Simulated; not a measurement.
Ag3Au under changes of volume

One of the cells (17.370 Å³/atom); the others are scaled copies at fixed shape and fractional positions:

```xyz
4
Lattice="4.1111 0.0000 0.0000 0.0000 4.1111 0.0000 0.0000 0.0000 4.1111" Properties=species:S:1:pos:R:3 pbc="T T T"
Au    0.0000    0.0000    0.0000
Ag    2.0555    2.0555    0.0000
Ag    0.0000    2.0555    2.0555
Ag    2.0555    0.0000    2.0555
```

The cell comes from a database or a generator and needn't be the stable form of this composition.

```yaml
Program: an electronic-structure code
Functional: PBE
Potentials_or_basis: built-in PAW
Cutoff: "420 eV (not typed: the program's choice for these potentials)"
k_mesh: 7 × 7 × 7
Occupations: fermi-dirac, width 0.05 eV
Spin: no spin polarisation
```

```csv
volume (Å³/atom),energy over the lowest point (meV/atom),pressure (GPa)
16.328,47.68,11.5
16.676,26.54,8.2
17.023,12.13,5.3
17.370,?,?
17.718,0.00,0.6
18.065,0.78,-1.3
18.413,5.32,-2.9
```

Task: What does the run at 17.370 Å³/atom give?

Result: Energy over the lowest point 3.56 meV/atom; pressure 2.8 GPa.

Worked out: A Birch-Murnaghan fit of order 3 (a polynomial in V^(-2/3)) to the other rows has its minimum at 17.82 Å³/atom with B0 = V·E''(V) = 98 GPa and B' = 6.6. It gives 3.56 meV/atom at 17.370 Å³/atom, against the run's 3.56, and -dE/dV = 2.7 GPa, against 2.8.

Energies are extrapolated to zero smearing.

Run times: 7 timed runs behind this (PBE single point; inputs of 4 atoms) took 1.1 to 1.7 s of wall time each (median 1.3 s), on 2 threads of AMD EPYC 7B13 (Zen 3). Launch command: `dft run input.yaml --threads 2 --pin off --max-ram 5120MiB --backend cpu --events-out ev --progress --plain --runs-dir out`. The hosts were shared, and the program was a development build.
